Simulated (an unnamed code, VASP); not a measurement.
# Two plane-wave programs on SiRu

File INCAR:

```
SYSTEM = SiRu
  PREC = Accurate
  ENCUT = 520
  EDIFF = 1E-6
  ISMEAR = 0
  SIGMA = 0.15
  LREAL = .False.
  LASPH = .True.
  NELM = 100
  ALGO = Fast
  ISIF = 2
  LWAVE = .False.
  LCHARG = .False.
  GGA = CA
  NBANDS = 16
```

File KPOINTS:

```
Automatic mesh
0
Gamma
  16 16 16
  0 0 0
```

File POSCAR:

```
SiRu
1.0
    2.7703178665      0.0000000000      0.0000000000
    0.0000000000      2.7703178665      0.0000000000
    0.0000000000      0.0000000000      2.9161240700
Si Ru
1 1
Direct
    0.5000000000      0.5000000000      0.5000000000
    0.0000000000      0.0000000000      0.0000000000
```

Input for the unnamed code:

```yaml
crystal:
  lattice:
    - [2.7703178665, 0.0, 0.0]
    - [0.0, 2.7703178665, 0.0]
    - [0.0, 0.0, 2.91612407]
  atoms:
    - { symbol: Si, position: [0.5, 0.5, 0.5] }
    - { symbol: Ru, position: [0.0, 0.0, 0.0] }
basis:
  ecutwfc: 420
kpoints:
  mp_grid: { grid: [16, 16, 16] }
hamiltonian:
  xc: lda
scf:
  occupations: { method: gaussian, width: 0.15 }
output:
  forces: true
  stress: true
  eigenvalues: true
```

Change from the starting cell: strain -0.050 along x and y, +0.000 along z, atoms carried along.

Alike in both runs: task single point; functional LDA; k mesh 16 × 16 × 16; occupations gaussian, width 0.15 eV; no spin polarisation.

|  | VASP | unnamed code |
| --- | --- | --- |
| version | VASP 6.6.1 | unnamed code |
| potentials or method | VASP PAW LDA potentials, release 64 (Si, Ru_pv) | scalar-relativistic, plane waves, PAW |
| plane-wave cutoff (eV) | 520 | 420 |
| valence electrons in the cell | 18 | 20 |

The unnamed code gave:

| Property | Result |
| --- | --- |
| gap on the k mesh at the Fermi level (eV) | none |
| pressure (GPa) | 27.9 |
| largest component of the traceless stress (GPa) | 15.42 |

Problem. Estimate VASP's values.

Solution. gap on the k mesh at the Fermi level (eV): none; pressure (GPa): 29.0; largest component of the traceless stress (GPa): 15.46.

A gap of «none» marks a metal or a gap that the smearing closes. The two sets of potentials don't hold the same shells in valence.

Caveats: so large a pressure means that the cell lies far from this level's equilibrium, or that cutoff or potentials fall short (VASP).
